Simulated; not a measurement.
**Rb₂LiGaF₆: a run for the field gradients**

```yaml
crystal:
  lattice:
    - [2.9834099069, 1.7224725129, 9.6788165261]
    - [-2.9834099069, 1.7224725129, 9.6788165261]
    - [0.0, -3.4449450257, 9.6788165261]
  atoms:
    - { symbol: Rb, position: [0.717124, 0.717124, 0.717124] }
    - { symbol: Rb, position: [0.282876, 0.282876, 0.282876] }
    - { symbol: Rb, position: [0.872438, 0.872438, 0.872438] }
    - { symbol: Rb, position: [0.127562, 0.127562, 0.127562] }
    - { symbol: Li, position: [0.404058, 0.404058, 0.404058] }
    - { symbol: Li, position: [0.595942, 0.595942, 0.595942] }
    - { symbol: Ga, position: [0.5, 0.5, 0.5] }
    - { symbol: Ga, position: [0.0, 0.0, 0.0] }
    - { symbol: F, position: [0.727535, 0.193174, 0.193174] }
    - { symbol: F, position: [0.272465, 0.806826, 0.806826] }
    - { symbol: F, position: [0.193174, 0.727535, 0.193174] }
    - { symbol: F, position: [0.193174, 0.193174, 0.727535] }
    - { symbol: F, position: [0.806826, 0.272465, 0.806826] }
    - { symbol: F, position: [0.806826, 0.806826, 0.272465] }
    - { symbol: F, position: [0.606735, 0.606735, 0.164866] }
    - { symbol: F, position: [0.606735, 0.164866, 0.606735] }
    - { symbol: F, position: [0.164866, 0.606735, 0.606735] }
    - { symbol: F, position: [0.835134, 0.393265, 0.393265] }
    - { symbol: F, position: [0.393265, 0.393265, 0.835134] }
    - { symbol: F, position: [0.393265, 0.835134, 0.393265] }
kpoints:
  mp_grid: { grid: [5, 5, 5] }
scf:
  occupations: { method: fermi_dirac, width: 0.02 }
  lower_state_search: "off"
hamiltonian:
  xc: pbe
  pseudopotentials: { kind: nc }
output:
  forces: true
  stress: true
  populations: true
  efg:
    quadrupole_moments_barn: { Rb: 0.1335, Li: -0.0401, Ga: 0.107 }
    contact_densities: true
```

```sh
dft run input.yaml --threads 1 --pin off --max-ram 2560MiB --backend cpu --events-out ev --progress --plain --runs-dir out
```

**Question.** Does this calculation finish, and if not, why?

**Answer.** The program refused the input. The program says:

```
Error: output.efg without hamiltonian.pseudopotentials.kind: paw|paw_fr|all_electron or hamiltonian.pseudopotentials.kind: all_electron — the all-electron EFG reconstruction needs the PAW one-centre densities; drop the efg request, or set kind: paw (paw_fr under spin-orbit coupling) (under a functional that reads the kinetic-energy density, kind: paw is refused in some combinations and carries risks of its own in the rest: see hamiltonian.xc for the refusals and hamiltonian.pseudopotentials.kind for the risks, both in the input reference; kind: paw is refused beside gw.static_remainder)
```

Against a sound input the change was `hamiltonian.pseudopotentials`: {kind: paw} → {kind: nc}; `scf.lower_state_search`: not typed → off. The message points to `hamiltonian.pseudopotentials`.

With the sound settings the run converges and gives V_zz (10²¹ V/m²) Rb1 0.86 (η 0.00), Rb3 0.62 (η 0.00), Li 0.038 (η 0.00), Ga7 -1.88 (η 0.00), Ga8 0.74 (η 0.00), F9 10.14 (η 0.01), among others; a site carries the number of its first atom in the input. Without spin–orbit coupling (the program notes it for Rb) the gradients can shift by some per cent, and by up to a factor of two, as the program warns.
